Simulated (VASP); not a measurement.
A run of VASP 6.6.1 is set up as follows.

INCAR

```
SYSTEM = NbH2
PREC     = Accurate       ! precision mode
ENCUT    = 600            ! plane-wave cutoff, eV
EDIFF    = 1E-6           ! SCF threshold, eV
ISMEAR   = 0              ! smearing method
SIGMA    = 0.1            ! smearing width, eV
LREAL    = .False.        ! projectors in reciprocal space
LASPH    = .True.         ! aspherical terms in the spheres
NELM     = 100            ! most SCF steps
ALGO     = Normal         ! electronic algorithm
ISIF     = 3              ! what is computed and relaxed
LWAVE    = .False.        ! write WAVECAR
LCHARG   = .False.        ! write CHGCAR
GGA      = PE             ! functional
IBRION   = 2              ! ionic algorithm
NSW      = 100            ! ionic steps
EDIFFG   = -0.005         ! ionic threshold
```

The input KPOINTS:

```
regular mesh
0
Gamma
  16 16 16
  0 0 0
```

The input POSCAR:

```
NbH2
1.0
    0.0000000000      2.2815000000      2.2815000000
    2.2815000000      0.0000000000      2.2815000000
    2.2815000000      2.2815000000      0.0000000000
Nb H
1 2
Direct
    0.0000000000      0.0000000000      0.0000000000
    0.2500000000      0.2500000000      0.2500000000
    0.7500000000      0.7500000000      0.7500000000
```

Potentials or basis: VASP PAW PBE potentials, release 64 (Nb_sv, H).

The run is started by

```bash
$ cat potpaw_PBE.64/Nb_sv/POTCAR potpaw_PBE.64/H/POTCAR > POTCAR
$ mpirun -np 1 vasp_std > vasp.out
```

Task: Predict the band gap on the k mesh.

Result: None (metal or under the smearing width).

Task: Predict the space group after relaxing (to 0.05 Å).

Result: Fm-3m (No. 225).

Task: Predict the relaxed volume.

Result: 7.88 Å³/atom.

Step by step:
```tsv
step	energy change (eV)	largest force (eV/Å)	pressure (GPa)	volume (Å³)
1	0.0000	0.0000	-0.74	23.75
2	-0.0002	0.0000	0.20	23.63
3	-0.0002	0.0000	0.03	23.65
```

The PBE cell relaxation behind this (3 atoms in its input) took 68 s (wall time) on one MPI rank of Intel Xeon Platinum 8488C (Sapphire Rapids). The host was shared with other jobs, which can slow a run.
